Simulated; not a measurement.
# AlAs (F-43m): atomic charges with r2SCAN+D4

Aim: the atomic charges of AlAs with r2SCAN+D4.

Program: an electronic-structure code. These are calculated values, not measurements. Logs are shortened: lines on timing, memory, paths and dates and some standing lists are left out, and cuts for length are marked.

### Step 1. The crystal as given

The structure is cubic, space group F-43m (No. 216). Conventional cell: a = 5.661 Å, b = 5.661 Å, c = 5.661 Å, α = 90.00°, β = 90.00°, γ = 90.00°. Around As (site symmetry -43m) lie 4 Al at 2.45 Å. Al (site symmetry -43m) is surrounded by 4 As at 2.45 Å.

### Step 2. Atomic charges, r2SCAN+D4, spin-orbit coupling, no magnetisation

Contents of input.yaml:

```yaml
crystal:
  lattice:
    - [0.0, 2.8304, 2.8304]
    - [2.8304, 0.0, 2.8304]
    - [2.8304, 2.8304, 0.0]
  atoms:
    - { symbol: As, position: [0.75, 0.75, 0.75] }
    - { symbol: Al, position: [0.0, 0.0, 0.0] }
hamiltonian:
  xc: r2scan
  pseudopotentials: { kind: paw_fr }
  dispersion: d4
magnetization:
  noncollinear: true
  spin_orbit: true
kpoints:
  mp_grid: { grid: [6, 6, 6] }
scf:
  occupations: { method: gaussian, width: 0.05 }
output:
  forces: true
  stress: true
  eigenvalues: true
  bader: true
  populations: intrinsic
```

Potentials or basis: built-in PAW.

Command:

```console
> dft run input.yaml --threads 2 --pin off --max-ram 5632MiB --backend cpu --events-out ev --progress --plain --runs-dir out
```

The program printed:

```text
Warning: RAYON_NUM_THREADS=2 ignored (pool sized by the plan → 2); use --threads N
Engine: dft, aarch64-unknown-linux-gnu
Pseudopotentials: kind: paw_fr
Pseudopotential: As, paw_fr, valence charge 15, recommended cutoff 500 eV (meta_gga), As.paw#standard-fr
Pseudopotential: Al, paw_fr, valence charge 3, recommended cutoff 500 eV (meta_gga), Al.paw#standard-fr
Functional definition: r2SCAN
  parameter k0 = 0.174
  parameter k1 = 0.065
  parameter a1 = 4.9479
  exchange = r2scan_x(k0 = k0, k1 = k1, a1 = a1)
  correlation = r2scan_c
non-collinear run that drives no moment, with spin-orbit: no starting moment large enough to seed its density (crystal.atoms[].spin), no starting occupations that ask for one, no magnetisation constraint and no magnetic field, so the semilocal B_xc is pinned to zero
Crystal: 2 atoms, lattice volume = 45.350 Å³
Basis set: ecut = 500 eV, 1139 PW (Γ), exchange–correlation on 120×120×120 points (64 copies of the dense FFT grid, shifted against one another)
Bands: 26, of which v1, the nominal top of the filled ones, is band 18 counted from 1 (17 counted from 0)
Symmetry: 24 space group operations + 24 with time reversal
Magnetic group: BNS 216.75 (UNI 1577), of the structure as read, at distance tolerance 3.6e-5 Å
k-points: 16 of 216 (time reversal used)
Projection manifold: j_resolved (fully-relativistic pseudo-atomic orbitals)
Non-local potential: As, projectors of the file, l = 0: 2, l = 1: 4, l = 2: 6, l = 3: 2
Non-local potential: Al, projectors of the file, l = 0: 2, l = 1: 4, l = 2: 2
PAW form: soft (Blöchl's): semilocal exchange-correlation on the pseudo side does not see the compensation charge
PAW frozen core: As, regenerated for the run's functional (the file was generated under x = pbe(κ = 0.804, μ = 0.2195149727645171), c = pbe(β = 0.06672455060314922))
PAW frozen core: Al, regenerated for the run's functional (the file was generated under x = pbe(κ = 0.804, μ = 0.2195149727645171), c = pbe(β = 0.06672455060314922))
PAW one-centre angular grid: As, 590 points (default); XC on 257 of its mesh's 2695 points in the sphere
PAW one-centre angular grid: Al, 302 points (default); XC on 224 Gauss nodes
Initial density: superposition of atomic densities (chi_scale 0.1, normalization cell, long waves kept (reshape's long-wave potential 0.00 eV rms))
Initial wavefunctions: pseudopotential atomic-orbital guess
Functional: x = r2scan, c = r2scan; τ floored in thin density (d = 2e-4 eV/Å³)
SCF iter   1: F=—  HF=-5403.335494 eV  |F-HF|=—  |Δ(HF+E_count)|=         —  Δρ=3.77e-2  dr2=7.76e-1  dr2_τ=3.08e-3  dr2_m=0.00e0 (ungated)  ethr=3.10e-3  |M|=0.00e0 ∫|m|=0.00e0 μB  |m|>n=0.0e0 m-floor=0.0e0 τ_xc=0.0e0  β_m=0.30  ⟨swp⟩=7.4  Hψ=2517  notcnv=0  defer=2
preconditioner: auto → none  [insulator: Δε(μ)=1.996 eV  Ē_g=10.808 eV  σ=0.050 eV  W_gap=1.00  n_scr=14 (ndim 8)  ℏωp=15.6 eV  f_vac=0.000  D(μ)=0.00/eV (n_scr^D=0)  ε∞_Penn≈3.1]
SCF iter   2: F=—  HF=-5403.275431 eV  |F-HF|=—  |Δ(HF+E_count)|=   6.01e-2  Δρ=2.51e-2  dr2=2.72e-1  dr2_τ=6.05e-4  dr2_m=0.00e0 (ungated)  ethr=3.10e-3  |M|=0.00e0 ∫|m|=0.00e0 μB  |m|>n=0.0e0 m-floor=0.0e0 τ_xc=0.0e0  β_m=0.50  ⟨swp⟩=2.1  Hψ=633  notcnv=0  defer=50
SCF iter   3: F=—  HF=-5403.311259 eV  |F-HF|=—  |Δ(HF+E_count)|=   3.58e-2  Δρ=6.80e-3  dr2=1.46e-2  dr2_τ=5.22e-5  dr2_m=0.00e0 (ungated)  ethr=1.51e-3  |M|=0.00e0 ∫|m|=0.00e0 μB  |m|>n=0.0e0 m-floor=0.0e0 τ_xc=0.0e0  β_m=0.56  ⟨swp⟩=2.1  Hψ=534  notcnv=0  defer=50
SCF iter   4: F=—  HF=-5403.315348 eV  |F-HF|=—  |Δ(HF+E_count)|=   4.09e-3  Δρ=1.21e-3  dr2=3.43e-4  dr2_τ=1.27e-6  dr2_m=0.00e0 (ungated)  ethr=8.10e-5  |M|=0.00e0 ∫|m|=0.00e0 μB  |m|>n=0.0e0 m-floor=0.0e0 τ_xc=0.0e0  β_m=0.61  ⟨swp⟩=2.0  Hψ=572  notcnv=0  defer=50
SCF iter   5: F=—  HF=-5403.315525 eV  |F-HF|=—  |Δ(HF+E_count)|=   1.77e-4  Δρ=2.34e-4  dr2=1.17e-5  dr2_τ=7.59e-8  dr2_m=0.00e0 (ungated)  ethr=1.91e-6  |M|=0.00e0 ∫|m|=0.00e0 μB  |m|>n=0.0e0 m-floor=0.0e0 τ_xc=0.0e0  β_m=0.76  ⟨swp⟩=2.2  Hψ=464  notcnv=0  defer=50
SCF iter   6: F=—  HF=-5403.315535 eV  |F-HF|=—  |Δ(HF+E_count)|=   1.03e-5  Δρ=1.49e-5  dr2=6.03e-8  dr2_τ=4.86e-10  dr2_m=0.00e0 (ungated)  ethr=5.56e-10  |M|=0.00e0 ∫|m|=0.00e0 μB  |m|>n=0.0e0 m-floor=0.0e0 τ_xc=0.0e0  β_m=0.85  ⟨swp⟩=9.1  Hψ=2349  notcnv=0
SCF iter   7: F=-5403.315535 eV  HF=-5403.315535 eV  |F-HF|=3.06e-10  |Δ(HF+E_count)|=   1.00e-7  Δρ=1.41e-6  dr2=7.85e-10  dr2_τ=4.10e-12  dr2_m=0.00e0 (ungated)  ethr=3.35e-10  |M|=0.00e0 ∫|m|=0.00e0 μB  |m|>n=0.0e0 m-floor=0.0e0 τ_xc=0.0e0  ⟨swp⟩=2.9  Hψ=1456  notcnv=0
SCF 1 converged in 7 iterations: F = -5403.315535 eV  dr2 = 7.85e-10
SCF converged after 7 iterations
Magnetization: |M| = 0.0000 μB,  M = (+0.0000, +0.0000, +0.0000) μB
Absolute magnetization: 0.0000 μB (∫|m|)
  site 0: m = (+0.0000, +0.0000, +0.0000) μB, |m| = 0.0000 μB  (R = 1.01 Å)
  site 1: m = (+0.0000, +0.0000, +0.0000) μB, |m| = 0.0000 μB  (R = 1.01 Å)
Free energy (F): -5403.315535 eV
Harris-Foulkes:  -5403.315535 eV  (|F-HF|=3.06e-10)
Internal energy: -5403.315535 eV  (E = F + TS)
E sigma→0 (E₀):  -5403.315535 eV
Fermi energy:    7.107409 eV
--- Per-component energies (eV) ---
  E_band       = -276.901819
  E_kinetic    = 127.185377
  E_local      = -2116.046158  (includes V_loc(G=0)·N_el)
  E_nonlocal   = -659.897142
  E_hartree    = 1133.281992
  E_xc         = -111.372887
  E_vxc        = -115.877693  (∫ρ·V_xc dr)
  E_paw        = -2318.393651  (= ΣΔE_a)
  E_vpaw       = 215.622304  (= ΣTr[D̂ρ^β])
  E_aug_tail   = -0.000007  (compensation charges beyond the density's cutoff)
  E_vtau       = 5.548538  (kinetic-family band-sum trace: ∫τ·v_τ [+ j·A + Jᵃ·Aᵃ] dr)
  E_ewald      = -1456.336059
  E_disp       = -0.235832  (pairwise vdW)
  E_core_change = -1.501168  (= ΣΔE_core)
  E_smearing   = -0.000000  (= −TS)
  E_closure    = 0.000000  (closes the sum)
  Σ components = -5403.315535   (vs F -5403.315535, Δ=0.00e0)
--- Forces (eV/Å), atoms counted from 1 ---
  atom   1  As     0.00000000    -0.00000000     0.00000000
  atom   2  Al    -0.00000000     0.00000000     0.00000000
  max |Σ_I F_I| component: 1.60e-16 eV/Å
--- Stress (GPa, compression-positive) ---
       -0.042248      -0.000000      -0.000000
        0.000000      -0.042248       0.000000
        0.000000       0.000000      -0.042248
  P = ⅓ Tr σ = -0.0422 GPa (-0.422 kbar)
--- Band table (eV; the first three rows and the last of 16) ---
  k-point 0: bands = ["-29.2171", "-29.2171", "-29.2171", "-29.2171", "-28.4938", "-28.4938", "-28.4856", "-28.4856", "-28.4856", "-28.4856", "-6.1566", "-6.1566", "5.9625", "5.9625", "6.2564", "6.2564", "6.2564", "6.2564", "8.8709", "8.8709", "10.8628", "10.8628", "10.8930", "10.8930", "10.8930", "10.8930"]
  k-point 1: bands = ["-29.2171", "-29.2171", "-29.2169", "-29.2169", "-28.4935", "-28.4935", "-28.4856", "-28.4856", "-28.4853", "-28.4853", "-5.8756", "-5.8756", "4.0807", "4.0807", "5.8018", "5.8018", "5.9825", "5.9827", "9.5383", "9.5383", "11.3227", "11.3227", "11.3500", "11.3542", "11.9010", "11.9010"]
  k-point 2: bands = ["-29.2170", "-29.2170", "-29.2165", "-29.2165", "-28.4931", "-28.4931", "-28.4857", "-28.4857", "-28.4848", "-28.4847", "-5.1649", "-5.1649", "1.5928", "1.5928", "5.3889", "5.3889", "5.5629", "5.5631", "9.0508", "9.0508", "11.4611", "11.4611", "11.4806", "11.4839", "14.3151", "14.3151"]
  k-point 15: bands = ["-29.2167", "-29.2165", "-29.2162", "-29.2162", "-28.4928", "-28.4924", "-28.4851", "-28.4850", "-28.4849", "-28.4848", "-4.0695", "-4.0679", "0.8510", "0.9051", "3.0838", "3.1889", "3.4221", "3.4286", "9.7239", "9.7269", "10.7044", "10.7535", "13.9178", "13.9268", "14.5857", "14.6467"]
--- intrinsic populations: 2 sites ---
  site symbol       q [e]
     0     As     15.4363
     1     Al      2.5637
  spilling = 0.000000 (of n_electrons = 18.000000)
--- Bader charges: 2 sites ---
  site symbol  charge [e]  shift [e]  m_x [muB]  m_y [muB]  m_z [muB]
     0     As     -2.0912     0.0011     0.0000     0.0000     0.0000
     1     Al      2.0912     0.0011     0.0000     0.0000     0.0000
  estimated error of the sums over rays = 4.6e-4 e
```

It took 27 s on 2 threads of Arm Neoverse N1, shared host; peak memory 0.54 GiB.

What came out:

| Item | Value |
| --- | --- |
| Free energy | -5403.3155 eV |
| Pressure | 0.0 GPa |
| Band gap on the k mesh | 1.70 eV, indirect (least direct gap 2.61 eV) |
| Bader charges | As -2.09; Al +2.09 e |

Caveat: the PAW data sets come from PBE, with cores solved anew for the run's functional, which leaves a small shift of forces and pressure.
